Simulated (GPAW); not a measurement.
**YZn in GPAW: convergence with bands over the usual count**

Input of the first run (bands over the usual count 0.72); the others differ in this setting and in those tied to it:

File run.py:

```python
from ase.dft.bandgap import bandgap
from ase.io import read, write
from ase.units import GPa
from gpaw import GPAW, PW

atoms = read('YZn.xyz')

calc = GPAW(mode=PW(600),
            xc='PBE',
            kpts={'size': (8, 8, 8), 'gamma': True},
            occupations={'name': 'fermi-dirac', 'width': 0.05},
            nbands=16,
            convergence={'density': 1e-05, 'energy': 1e-05},
            maxiter=100,
            txt='gpaw.txt')
atoms.calc = calc
energy = atoms.get_potential_energy()
forces = atoms.get_forces()
stress = atoms.get_stress()
calc.write('gs.gpw')
write('result.traj', atoms)
print(f'Energy: {energy:.6f} eV')
print('Forces (eV/A):')
print(forces.round(4))
print('Stress (GPa):', (stress / GPa).round(3))
print('Fermi level:', round(calc.get_fermi_level(), 4), 'eV')
print(f'Gap: {bandgap(calc)[0]:.4f} eV, direct: {bandgap(calc, direct=True)[0]:.4f} eV')
```

YZn.xyz

```xyz
2
Lattice="0.0000000000 2.9629870000 2.9629870000 2.9629870000 0.0000000000 2.9629870000 2.9629870000 2.9629870000 0.0000000000" Properties=species:S:1:pos:R:3 pbc="T T T"
Y      0.0000000000      0.0000000000      0.0000000000
Zn     2.9629870000      2.9629870000      2.9629870000
```

Potentials or basis: GPAW PAW data sets (gpaw-data 1.2.1), pw.

Command:

```console
$ OMP_NUM_THREADS=1 python run.py
```

The cell comes from a database or a generator and needn't be the stable form of this composition.

Hardware: 1 thread of Arm Neoverse V2 (shared host).

| bands over the usual count | energy less the tightest run, at zero smearing (meV/atom) | SCF cycles | CPU time (s) | peak memory (GiB) |
| --- | --- | --- | --- | --- |
| 0.72 | 0.00 | 10 | 15 | 0.16 |
| 0.8 | 0.00 | 10 | 17 | 0.16 |
| 0.9 | 0.00 | 10 | 18 | 0.17 |
| 1 | 0.00 | 10 | 20 | 0.17 |
| 1.3 | 0.00 | 10 | 26 | 0.17 |
| 1.7 | 0.00 | 10 | 35 | 0.18 |
| 2.5 | 0.00 | 10 | 50 | 0.2 |

Against the tightest run, the energy stays within 1 meV/atom from 0.72 on. The tightest run that finished is the yardstick and may itself not be fully converged.
